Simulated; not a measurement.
Relaxation: KOsF₆

The command:

```bash
dft run input.yaml --threads 2 --pin off --max-ram 3584MiB --backend cpu --events-out ev --progress --plain --runs-dir out
```

The input file (plane waves):

```yaml
crystal:
  lattice:
    - [4.957842, 0.0, 0.0]
    - [-0.619666, 4.918962, 0.0]
    - [-0.619666, -0.702621, 4.868529]
  atoms:
    - { symbol: Os, position: [0.0, 0.0, 0.0] }
    - { symbol: F, position: [0.717, 0.789, 0.103] }
    - { symbol: F, position: [0.103, 0.717, 0.789] }
    - { symbol: F, position: [0.789, 0.103, 0.717] }
    - { symbol: F, position: [0.283, 0.211, 0.897] }
    - { symbol: F, position: [0.897, 0.283, 0.211] }
    - { symbol: F, position: [0.211, 0.897, 0.283] }
    - { symbol: K, position: [0.5, 0.5, 0.5] }
  symmetry: { tolerance: 0.0003 }
kpoints:
  mp_grid: { grid: [4, 4, 4], shift: [0, 0, 0] }
magnetization:
  spin_polarized: false
scf:
  occupations: { method: fermi_dirac }
  lower_state_search: "off"
hamiltonian:
  pseudopotentials: { kind: paw }
  xc: r2scan
basis:
  ecutwfc: 500
  fft_grid_basis: typed
relax:
  max_steps: 80
  cell: { p_target: 0.0 }
output:
  forces: true
  stress: true
  eigenvalues: true
  bader: true
  populations: true
  elf: true
  write_potential: true
  volumetric_format: npy
  dos:
    e_range: [-12, 8]
    de: 0.05
    projected: { site_lists: { F: [F], K: [K], Os: [Os] } }
checkpoint:
  read: saved_state
```

Origin of the cell: a database entry, scaled a little.

The smearing width isn't typed, so it takes its default of 0.1 eV.

The saved state is a converged single point of the same cell.

Steps («new basis» is an SCF on plane waves selected anew at the same cell):

```json
{"step": "1", "ΔF (meV/atom)": "0.0", "max force component (eV/Å)": "2.549", "P (GPa)": "14.93", "volume (Å³)": "118.73", "SCF iterations": "7", "step was": "accepted"}
{"step": "2", "ΔF (meV/atom)": "-100.0", "max force component (eV/Å)": "0.326", "P (GPa)": "2.04", "volume (Å³)": "116.47", "SCF iterations": "9", "step was": "accepted"}
{"step": "3", "ΔF (meV/atom)": "-107.7", "max force component (eV/Å)": "0.076", "P (GPa)": "-0.30", "volume (Å³)": "118.24", "SCF iterations": "9", "step was": "accepted"}
{"step": "4", "ΔF (meV/atom)": "-108.7", "max force component (eV/Å)": "0.048", "P (GPa)": "-0.34", "volume (Å³)": "117.24", "SCF iterations": "9", "step was": "accepted"}
{"step": "5", "ΔF (meV/atom)": "-109.0", "max force component (eV/Å)": "0.035", "P (GPa)": "-0.21", "volume (Å³)": "116.41", "SCF iterations": "8", "step was": "accepted"}
{"step": "6", "ΔF (meV/atom)": "-109.1", "max force component (eV/Å)": "0.024", "P (GPa)": "0.16", "volume (Å³)": "116.31", "SCF iterations": "5", "step was": "accepted"}
{"step": "7", "ΔF (meV/atom)": "-109.1", "max force component (eV/Å)": "0.005", "P (GPa)": "-0.02", "volume (Å³)": "116.32", "SCF iterations": "7", "step was": "accepted"}
{"step": "8", "ΔF (meV/atom)": "-108.8", "max force component (eV/Å)": "0.004", "P (GPa)": "-0.02", "volume (Å³)": "116.32", "SCF iterations": "8", "step was": "new basis"}
```

The starting structure.

Space group R-3 (No. 148); the run's cell has a = 4.958 Å, b = 4.958 Å, c = 4.958 Å, α = 97.18°, β = 97.18°, γ = 97.18°. Shortest distances: F–Os 1.81 Å, F–F 2.47 Å, F–K 2.82 Å.

After:

Space group R-3 (No. 148); the run's cell has a = 4.928 Å, b = 4.928 Å, c = 4.928 Å, α = 97.50°, β = 97.50°, γ = 97.50°. Shortest distances: F–Os 1.89 Å, F–F 2.64 Å, F–K 2.83 Å.

```xyz
8
Lattice="4.9281 -0.0136 -0.0158 -0.6295 4.8877 -0.0158 -0.6295 -0.7138 4.8353" Properties=species:S:1:pos:R:3 pbc="T T T"
Os    0.0000    0.0000    0.0000
F     2.8111    3.7733    0.3487
F    -0.5437    2.7648    3.7844
F     3.3923   -0.1206    3.2770
F     0.8580    0.3871    4.4551
F     4.2128    1.3955    1.0195
F     0.2768    4.2809    1.5268
K     1.8345    2.0802    2.4019
```

| Item | Value |
| --- | --- |
| Free energy lowered by | 108.8 meV/atom |
| Volume change | -2.03 % |
| Final pressure | -0.02 GPa |
| Relaxation steps listed | 8 |
| Formation energy (elements under the same functional, gases as molecules, uncorrected) | -2.217 eV/atom |

Caveats: no moments, though an odd count or open d shells may carry them; no spin-orbit coupling, though heavy elements are present; the database entry stands far from equilibrium and may be faulty; the k mesh is coarse if the cell is a metal; the relaxation held the start's symmetry, so the end may be a saddle point.

Time: 100 s on 2 threads of Arm Neoverse V1 (shared host), peak memory 0.72 GiB, from a saved density.
